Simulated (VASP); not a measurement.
# BN in VASP: a series of runs, part 2 of 2

VASP 6.6.1. The steps go on from the part before.

## Step 4: Relaxation of cell and atoms, PBE+D3(BJ)

File INCAR:

```
SYSTEM = BN
PREC     = Accurate       ! precision mode
ENCUT    = 600            ! plane-wave cutoff, eV
EDIFF    = 1E-6           ! SCF threshold, eV
ISMEAR   = 0              ! smearing method
SIGMA    = 0.03           ! smearing width, eV
LREAL    = .False.        ! projectors in reciprocal space
LASPH    = .True.         ! aspherical terms in the spheres
NELM     = 80             ! most SCF steps
ALGO     = Normal         ! electronic algorithm
ISIF     = 3              ! what is computed and relaxed
LWAVE    = .False.        ! write WAVECAR
LCHARG   = .False.        ! write CHGCAR
GGA      = PE             ! functional
IVDW     = 12             ! dispersion correction
IBRION   = 2              ! ionic algorithm
NSW      = 90             ! ionic steps
EDIFFG   = -0.01          ! ionic threshold
LATTICE_CONSTRAINTS= .TRUE. .TRUE. .FALSE.
KPAR     = 4
```

File KPOINTS:

```
Automatic mesh
0
Gamma
  15 15 1
  0 0 0
```

File POSCAR:

```
BN
1.0
    2.4982400000      0.0000000000      0.0000000000
   -1.2491200000      2.1635393000      0.0000000000
    0.0000000000      0.0000000000     24.6357000000
B N
3 3
Direct
    0.6666666700      0.3333333300      0.3653234900
    0.3333333300      0.6666666700      0.5000000000
    0.6666666700      0.3333333300      0.6346765100
    0.3333333300      0.6666666700      0.3653234900
    0.6666666700      0.3333333300      0.5000000000
    0.3333333300      0.6666666700      0.6346765100
```

Potentials or basis: VASP PAW PBE potentials, release 64 (B, N).

Launch:

```
> cat potpaw_PBE.64/B/POTCAR potpaw_PBE.64/N/POTCAR > POTCAR
> mpirun -np 4 vasp_std > vasp.out
```

Wall time 56 s (4 MPI ranks of Intel Xeon Platinum 8488C (Sapphire Rapids), shared host); peak memory 0.31 GiB.

Results (log left out):

* Free energy: -53.4677 eV
* Relaxed volume: 22.35 Å³/atom
* Relaxed cell: a = 2.507 Å, b = 2.507 Å, c = 24.636 Å, α = 90.00°, β = 90.00°, γ = 120.00°
* Space group after relaxing (to 0.05 Å): P-6m2 (No. 187)
* Energy gained by relaxing: 0.8 meV/atom
* Ionic steps: 5
* Largest force after relaxing: 0.005 eV/Å
* Band gap on the k mesh: 4.39 eV, indirect (least direct gap 4.65 eV)
* Dispersion energy per atom: -0.117 eV

Forces in eV/Å, atoms in the order of the input:
```
B    0.000  0.000 -0.005
B    0.000  0.000  0.000
B    0.000  0.000  0.005
N    0.000  0.000 -0.002
N    0.000  0.000  0.000
N    0.000  0.000  0.002
```

The path:
| step | energy change (eV) | largest force (eV/Å) | pressure (GPa) | volume (Å³) |
| --- | --- | --- | --- | --- |
| 1 | 0.0000 | 0.0270 | 1.04 | 133.16 |
| 2 | 0.0127 | 0.0118 | -1.98 | 136.01 |
| 3 | -0.0048 | 0.0162 | -0.03 | 134.13 |
| 4 | -0.0048 | 0.0164 | -0.01 | 134.11 |
| 5 | -0.0048 | 0.0051 | -0.01 | 134.11 |

Final structure:
```
B N
1.0
     2.50713    0.00000    0.00000
    -1.25356    2.17124    0.00000
     0.00000    0.00000   24.63570
B N
3 3
Cartesian
  1.2536 0.7237 9.0008
  0.0000 1.4475 12.3178
  1.2536 0.7237 15.6349
  0.0000 1.4475 8.9989
  1.2536 0.7237 12.3178
  0.0000 1.4475 15.6368
```

Levels at points of the mesh, in eV from the valence-band top:
```csv
k point,band 8,band 9,band 10,band 11,band 12,band 13,band 14,band 15,band 16
"(0.00, 0.00, 0.00)",-1.36,-1.33,-1.33,-1.32,-1.32,4.87,5.15,5.90,6.67
```

## Step 5: Relaxation of cell and atoms, PBE+D3(BJ)

This run uses another cell than the first one, of 22.35 Å³/atom, 1.007 times its volume.

INCAR, as its differences from that of step 4:

```diff
@@ -3,3 +3,3 @@
 ENCUT    = 600            ! plane-wave cutoff, eV
-EDIFF    = 1E-6           ! SCF threshold, eV
+EDIFF    = 1E-7           ! SCF threshold, eV
 ISMEAR   = 0              ! smearing method
@@ -17,3 +17,3 @@
 NSW      = 90             ! ionic steps
-EDIFFG   = -0.01          ! ionic threshold
+EDIFFG   = -0.005         ! ionic threshold
 LATTICE_CONSTRAINTS= .TRUE. .TRUE. .FALSE.
```

KPOINTS is that of step 4.

File POSCAR:

```
BN                                      
1.0
    2.5071293279      0.0000000000      0.0000000000
   -1.2535646639      2.1712376837      0.0000000000
    0.0000000000      0.0000000000     24.6357000000
  B               N             
     3     3
Direct
     0.6666666699999979    0.3333333300000021    0.3653541483010501
     0.3333333300000021    0.6666666699999979    0.5000000000000000
     0.6666666699999979    0.3333333300000021    0.6346458516989499
     0.3333333300000021    0.6666666699999979    0.3652783435944567
     0.6666666699999979    0.3333333300000021    0.5000000000000000
     0.3333333300000021    0.6666666699999979    0.6347216564055432
```

Potentials or basis: VASP PAW PBE potentials, release 64 (B, N).

Launch:

```
> cat potpaw_PBE.64/B/POTCAR potpaw_PBE.64/N/POTCAR > POTCAR
> mpirun -np 4 vasp_std > vasp.out
```

OUTCAR:

```text
SYSTEM = BN
   PREC = Accurate
   ENCUT = 600
   EDIFF = 1E-7
   ISMEAR = 0
   LREAL = .False.
   LASPH = .True.
   NELM = 80
   ISIF = 3
   GGA = PE
   IVDW = 12
   IBRION = 2
   NSW = 90
   EDIFFG = -0.005
 IVDW          = 12

 ion  position               nearest neighbor table
   1  0.667  0.333  0.365-   4 1.45   4 1.45   4 1.45
   2  0.333  0.667  0.500-   5 1.45   5 1.45   5 1.45
   3  0.667  0.333  0.635-   6 1.45   6 1.45   6 1.45
   4  0.333  0.667  0.365-   1 1.45   1 1.45   1 1.45
   5  0.667  0.333  0.500-   2 1.45   2 1.45   2 1.45
   6  0.333  0.667  0.635-   3 1.45   3 1.45   3 1.45

  LATTYP: Found a hexagonal cell.
 ALAT       =     2.5071293279
 C/A-ratio  =     9.8262581534

  Lattice vectors:

[... 191 lines left out ...]
------------------------ aborting loop because EDIFF is reached ----------------------------------------

 Edisp (eV)   -0.70445

 E8    (eV) :    -0.2136
[... 79 lines left out ...]
--------------------------------------- Ionic step        3  -------------------------------------------

 number of electron      23.9999998 magnetization

 Free energy of the ion-electron system (eV)
  ---------------------------------------------------
  ext. energy  EPLUGINS =         0.00000000
  ---------------------------------------------------
  free energy    TOTEN  =       -52.76422295 eV

  energy without entropy =      -52.76422295  energy(sigma->0) =      -52.76422295

 E-fermi :  -2.4307     XC(G=0):  -4.4140

 val. band max:       -2.5636279148   @ k =   0.3333   0.3333   0.0000
 cond. band min:       1.8252839436   @ k =   0.4667   0.0667   0.0000
 fundamental gap:      4.3889118584
 Fermi energy:        -2.4307417004

 k-point     1 :       0.0000    0.0000    0.0000
  band No.  band energies     occupation
      1     -20.3211      2.00000
      2     -20.2043      2.00000
      3     -20.1097      2.00000
      4      -8.5153      2.00000
      5      -7.8045      2.00000
      6      -7.0195      2.00000
[... 433 lines left out ...]
      3     -16.7847      2.00000
      4     -11.0208      2.00000
      5     -10.9769      2.00000
      6     -10.9544      2.00000
[... 8 lines left out ...]
     15       2.5887      0.00000
     16       9.3191      0.00000

 [... further k-points ...]

------------------------ aborting loop because EDIFF is reached ----------------------------------------

 Edisp (eV)   -0.70435

 E8    (eV) :    -0.2135
[... 29 lines left out ...]
  FREE ENERGIE OF THE ION-ELECTRON SYSTEM (eV)
  ---------------------------------------------------
  free  energy   TOTEN  =       -53.4685683578 eV

  energy  without entropy=      -53.4685683578  energy(sigma->0) =      -53.46856836

 reached required accuracy - stopping structural energy minimisation
```

OSZICAR:

```text
N       E                     dE             d eps       ncg     rms          rms(c)
DAV:   1     0.211737353471E+03    0.21174E+03   -0.11770E+04   872   0.138E+03
DAV:   2    -0.367059420073E+02   -0.24844E+03   -0.23687E+03  1248   0.299E+02
DAV:   3    -0.578395809917E+02   -0.21134E+02   -0.21105E+02  1072   0.109E+02
DAV:   4    -0.582198000509E+02   -0.38022E+00   -0.38009E+00  1208   0.167E+01
[... 28 lines left out ...]
   2 F= -.53468566E+02 E0= -.53468566E+02  d E =0.952278E-06
       N       E                     dE             d eps       ncg     rms          rms(c)
DAV:   1    -0.527642238369E+02    0.13284E-03   -0.10633E-04   928   0.908E-02    0.824E-03
DAV:   2    -0.527642229711E+02    0.86582E-06   -0.38106E-06  1112   0.148E-02    0.368E-03
DAV:   3    -0.527642229495E+02    0.21573E-07   -0.63884E-07  1080   0.538E-03
   3 F= -.53468568E+02 E0= -.53468568E+02  d E =-.159564E-05
```

CONTCAR:

```text
BN
   1.00000000000000
     2.5072829610648246    0.0000000000000035    0.0000000000000000
    -1.2536414804824061    2.1713707339227111    0.0000000000000000
     0.0000000000000000    0.0000000000000000   24.6356999999999999
  B               N
     3     3
Direct
     0.6666666699999979    0.3333333300000021    0.3653495667955701
     0.3333333300000021    0.6666666699999979    0.5000000000000000
     0.6666666699999979    0.3333333300000021    0.6346504332044300
     0.3333333300000021    0.6666666699999979    0.3652778345470445
     0.6666666699999979    0.3333333300000021    0.5000000000000000
     0.3333333300000021    0.6666666699999979    0.6347221654529555

  0.00000000E+00  0.00000000E+00  0.00000000E+00
  0.00000000E+00  0.00000000E+00  0.00000000E+00
  0.00000000E+00  0.00000000E+00  0.00000000E+00
  0.00000000E+00  0.00000000E+00  0.00000000E+00
  0.00000000E+00  0.00000000E+00  0.00000000E+00
  0.00000000E+00  0.00000000E+00  0.00000000E+00
```

It took 38 s on 4 MPI ranks of Intel Xeon Platinum 8488C (Sapphire Rapids), shared host; peak memory 0.31 GiB.

What came out:

```
Free energy                            : -53.4686 eV
Relaxed volume                         : 22.35 Å³/atom
Relaxed cell                           : a = 2.507 Å, b = 2.507 Å, c = 24.636 Å, α = 90.00°, β = 90.00°, γ = 120.00°
Space group after relaxing (to 0.05 Å) : P-6m2 (No. 187)
Energy gained by relaxing              : 0.0 meV/atom
Ionic steps                            : 3
Largest force after relaxing           : 0.004 eV/Å
Band gap on the k mesh                 : 4.39 eV, indirect (least direct gap 4.65 eV)
Dispersion energy per atom             : -0.117 eV
```

Forces on the atoms (eV/Å):
```
B    0.000  0.000 -0.004
B    0.000  0.000  0.000
B    0.000  0.000  0.004
N    0.000  0.000 -0.002
N    0.000  0.000  0.000
N    0.000  0.000  0.002
```

Final structure:
```xyz
6
Lattice="2.5073 0.0000 0.0000 -1.2536 2.1714 0.0000 0.0000 0.0000 24.6357" Properties=species:S:1:pos:R:3 pbc="T T T"
B     1.2536    0.7238    9.0006
B     0.0000    1.4476   12.3178
B     1.2536    0.7238   15.6351
N     0.0000    1.4476    8.9989
N     1.2536    0.7238   12.3178
N     0.0000    1.4476   15.6368
```

## Step 6: Relaxation of cell and atoms, PBE

File INCAR:

```
PREC = Accurate
ENCUT = 600
EDIFF = 1E-6
ISMEAR = 0
SIGMA = 0.03
LREAL = F
LASPH = T
NELM = 80
ALGO = Normal
ISIF = 3
LWAVE = F
LCHARG = F
GGA = PE
IBRION = 2
NSW = 90
EDIFFG = -0.01
LATTICE_CONSTRAINTS = .TRUE. .TRUE. .FALSE.
KPAR = 2
```

File KPOINTS:

```
Automatic mesh
0
Gamma
  15 15 1
```

File POSCAR:

```
BN
1.0
    2.4982400000      0.0000000000      0.0000000000
   -1.2491200000      2.1635393000      0.0000000000
    0.0000000000      0.0000000000     24.6357000000
B N
3 3
Direct
    0.6666666700      0.3333333300      0.3653234900
    0.3333333300      0.6666666700      0.5000000000
    0.6666666700      0.3333333300      0.6346765100
    0.3333333300      0.6666666700      0.3653234900
    0.6666666700      0.3333333300      0.5000000000
    0.3333333300      0.6666666700      0.6346765100
```

Potentials or basis: VASP PAW PBE potentials, release 64 (B, N).

Launch:

```
> cat potpaw_PBE.64/B/POTCAR potpaw_PBE.64/N/POTCAR > POTCAR
> mpirun -np 2 vasp_std > vasp.out
```

Run time: 8 min. Hardware: 2 MPI ranks of Intel Xeon Platinum 8375C at 2.90GHz (Ice Lake), shared host; peak memory 0.29 GiB.

It converged, with:

- Free energy: -52.8137 eV
- Relaxed volume: 22.43 Å³/atom
- Relaxed cell: a = 2.512 Å, b = 2.512 Å, c = 24.636 Å, α = 90.00°, β = 90.00°, γ = 120.00°
- Space group after relaxing (to 0.05 Å): P-6m2 (No. 187)
- Energy gained by relaxing: 10.1 meV/atom
- Ionic steps: 29
- Largest force after relaxing: 0.010 eV/Å
- Band gap on the k mesh: 4.59 eV, indirect (least direct gap 4.66 eV)

Forces in eV/Å, atoms in the order of the input:
```
B    0.000  0.000 -0.001
B    0.000  0.000  0.000
B    0.000  0.000  0.001
N    0.000  0.000 -0.010
N    0.000  0.000  0.000
N    0.000  0.000  0.010
```

The path:
| step | energy change (eV) | largest force (eV/Å) | pressure (GPa) | volume (Å³) |
| --- | --- | --- | --- | --- |
| 1 | 0.0000 | 0.0690 | 1.87 | 133.16 |
| 2 | 0.0288 | 0.0549 | -2.70 | 137.56 |
| 3 | -0.0114 | 0.0605 | 0.20 | 134.67 |
| 4 | -0.0115 | 0.0607 | 0.24 | 134.64 |
| 5 | -0.0119 | 0.0521 | 0.23 | 134.64 |
| 6 | -0.0130 | 0.0886 | 0.23 | 134.64 |
| 7 | -0.0146 | 0.1614 | 0.22 | 134.63 |
| 8 | -0.0152 | 0.3070 | 0.21 | 134.62 |
| 9 | -0.0154 | 0.2584 | 0.22 | 134.62 |
| 10 | -0.0155 | 0.2580 | 0.21 | 134.62 |
| 11 | -0.0158 | 0.2565 | 0.21 | 134.63 |
| 12 | -0.0164 | 0.2537 | 0.21 | 134.63 |
| 13 | -0.0176 | 0.2479 | 0.20 | 134.63 |
| 14 | -0.0199 | 0.2364 | 0.18 | 134.64 |
| 15 | -0.0242 | 0.2132 | 0.14 | 134.67 |
| 16 | -0.0318 | 0.1650 | 0.06 | 134.71 |
| 17 | -0.0431 | 0.0729 | -0.08 | 134.80 |
| 18 | -0.0540 | 0.1272 | -0.33 | 134.97 |
| 19 | -0.0550 | 0.1833 | -0.41 | 135.03 |
| 20 | -0.0585 | 0.0936 | 0.18 | 134.47 |
| 21 | -0.0587 | 0.0669 | 0.35 | 134.31 |
| 22 | -0.0599 | 0.0393 | 0.11 | 134.53 |
| 23 | -0.0600 | 0.0548 | 0.07 | 134.56 |
| 24 | -0.0602 | 0.0291 | -0.09 | 134.71 |
| 25 | -0.0602 | 0.0260 | -0.11 | 134.73 |
| 26 | -0.0603 | 0.0142 | -0.02 | 134.65 |
| 27 | -0.0603 | 0.0173 | -0.02 | 134.65 |
| 28 | -0.0603 | 0.0111 | 0.02 | 134.61 |
| 29 | -0.0603 | 0.0095 | 0.03 | 134.60 |

Final structure:
```
B N
1.0
     2.51174    0.00000    0.00000
    -1.25587    2.17523    0.00000
     0.00000    0.00000   24.63570
B N
3 3
Direct
  0.66667 0.33333 0.34122
  0.33333 0.66667 0.50000
  0.66667 0.33333 0.65878
  0.33333 0.66667 0.34122
  0.66667 0.33333 0.50000
  0.33333 0.66667 0.65878
```

Levels at points of the mesh, in eV from the valence-band top:
```
           k point  band 8  band 9  band 10  band 11  band 12  band 13  band 14  band 15  band 16
(0.00, 0.00, 0.00)   -1.35   -1.35    -1.35    -1.35    -1.35     4.62     5.01     5.66     6.36
```

## Step 7: Overview

| level | potentials or basis | gap on the mesh (eV) | relaxed volume (Å³/atom) |
| --- | --- | --- | --- |
| LDA | VASP PAW LDA potentials, release 64 (B, N) | 4.21 | 22.04 |
| PBE+D3(BJ) | VASP PAW PBE potentials, release 64 (B, N) | 4.39 | 22.35 |
| PBE | VASP PAW PBE potentials, release 64 (B, N) | 4.59 | 22.43 |

Alike in all rows: task relaxation of cell and atoms; no spin polarisation; cell relaxed; k mesh 15 × 15 × 1; cutoff (eV) 600; smearing gaussian 0.03 eV.

Absolute energies hang on the potentials; compare differences alone.
